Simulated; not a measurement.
A series in volume per atom on LaSe

Periodic Kohn-Sham DFT of a crystal at fixed atoms; pressure and stress are positive in compression; the energy is the free energy less that of spherical unpolarised free atoms; site moments are those in the method's own spheres, positive along +z. The results are calculated, by an electronic-structure code.

Cell of the first row (space group Fm-3m, No. 225):
```
cell vectors (Å)
   0.0000     2.9623     2.9623
   2.9623     0.0000     2.9623
   2.9623     2.9623     0.0000
atoms (fractions of the cell vectors)
La  0.00000  0.00000  0.00000
Se  0.50000  0.50000  0.50000
```

Settings of every row: method all-electron PAW; functional PBEsol; relativity scalar; k mesh 7x7x7; filling fermi-dirac; smearing width 0.02 eV; nucleus gaussian.

Atom start moment: 0 on all atoms.

Limits: no spin-orbit coupling on heavy atoms.

| row | volume per atom (Å³) | pressure (GPa) |
| --- | --- | --- |
| 1 | 25.994 | 4.171 |
| 2 | 26.547 | ? |
| 3 | 27.1 | 0.537 |
| 4 | 27.377 | -0.25 |
| 5 | 27.653 | -0.995 |
| 6 | 27.93 | -1.699 |
| 7 | 28.206 | -2.364 |
| 8 | 28.759 | -3.587 |
| 9 | 29.312 | -4.678 |

Question: what pressure should row 2 give?

Worked fit of pressure. Take u = (V_r/V)^(2/3) − 1 with V_r = 27.791 Å³ an atom, which is twice the finite (Eulerian) strain; such expansions in the strain, on which the Birch-Murnaghan equation of state is built, carry the rest volume and the bulk modulus. The shown rows have u = 0.04557, 0.01693, 0.01006, 0.00332, -0.00332, -0.00983, -0.02257, -0.0349. Least squares give pressure = −1.3508 + 106.105 × u + 318.08 × u² + 275 × u³ GPa; a parabola predicts inner rows, each left out in turn, worse (root mean square 0.0042 against 0.0012 GPa). The rows lie off it by 0.000, -0.001, 0.001, 0.000, 0.001, -0.001, 0.000, 0.000. The pressure vanishes at u = 0.0123, or V = 27.29 Å³ an atom, and there the bulk modulus at fixed shape and fractions is B = −V dP/dV = (2/3)(1 + u) dP/du = 77 GPa. The withheld row has u = 0.031, so the fit gives −1.3508 + 106.105 × (0.031) + 318.08 × (0.031)² + 275 × (0.031)³ = 2.252 GPa.

The calculation gave 2.252 GPa. The fit meets it to the printed digit.

Timing: 9 timed runs behind this (inputs of 2 atoms) took 3.7 to 18 s of wall time each (median 6.3 s), on one thread of Arm Neoverse V1 or Intel Xeon 6975P-C (Granite Rapids). Launch command: `dft run input.yaml --threads 1 --pin off --max-ram 3072MiB --backend cpu --events-out ev --progress --plain --runs-dir out`. The hosts were shared, so the times are rough. The program was a development build.
